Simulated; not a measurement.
Crystal: CrBr2.

```xyz
3
Lattice="3.7447 -1.8311 0.0000 3.7447 1.8311 0.0000 -0.7268 0.0000 6.4659" Properties=species:S:1:pos:R:3 pbc="T T T"
Br    2.0956    0.0000    4.9579
Br    4.6669    0.0000    1.5080
Cr    0.0000    0.0000    0.0000
```

The cell is a database's computed one.

| Item | Value |
| --- | --- |
| Program | unnamed code |
| Task | relaxation of cell and atoms |
| Functional | r2SCAN |
| Potentials or basis | built-in PAW |
| Cutoff | 500 eV (not typed: the program's choice for these potentials) |
| k mesh | 8 × 8 × 4 |
| Occupations | fermi-dirac, width 0.05 eV |
| Spin | collinear spin, ferromagnetic start |
| Starting moments | [0.0, 0.0, 3.0] μB |

At the start: volume 29.56 Å³/atom.

Task: How do energy, volume and symmetry change on relaxing?

Result: It ends after 6 steps and the volume is 28.59 Å³/atom (-3.3 %); space group C2/m (No. 12, to 0.05 Å); moment 4.00 μB per cell.

The path:
```csv
step,energy change (eV),largest force (eV/Å),volume (Å³)
1,0.0000,0.0976,88.67
2,-0.0064,0.0929,86.52
3,-0.0083,0.0074,86.05
4,-0.0089,0.0024,85.84
5,-0.0090,0.0025,85.78
6,-0.0084,0.0025,85.78
```

Final structure:
```
CELL_PARAMETERS angstrom
3.63345 -1.82665 0.02018
3.63345 1.82665 0.02018
-0.67042 0.00000 6.45821
ATOMIC_POSITIONS crystal
Br 0.35124 0.35124 0.76792
Br 0.64876 0.64876 0.23208
Cr 0.00000 0.00000 0.00000
```

Caveat: the magnetic or orbital state may not be the lowest; the plane-wave basis is chosen anew once the cell has moved, so the energies of steps on either side of that aren't comparable; the PAW data sets come from PBE, with cores solved anew for the run's functional, which leaves a small shift of forces and pressure.

The r2SCAN cell relaxation behind this (3 atoms in its input) took 1.8 min on 2 threads of Arm Neoverse V2, with a peak memory of 0.8 GiB. Command: `dft run input.yaml --threads 2 --pin off --max-ram 5632MiB --backend cpu --events-out ev --progress --plain --runs-dir out`. The host was shared with other jobs. The program was a development build.
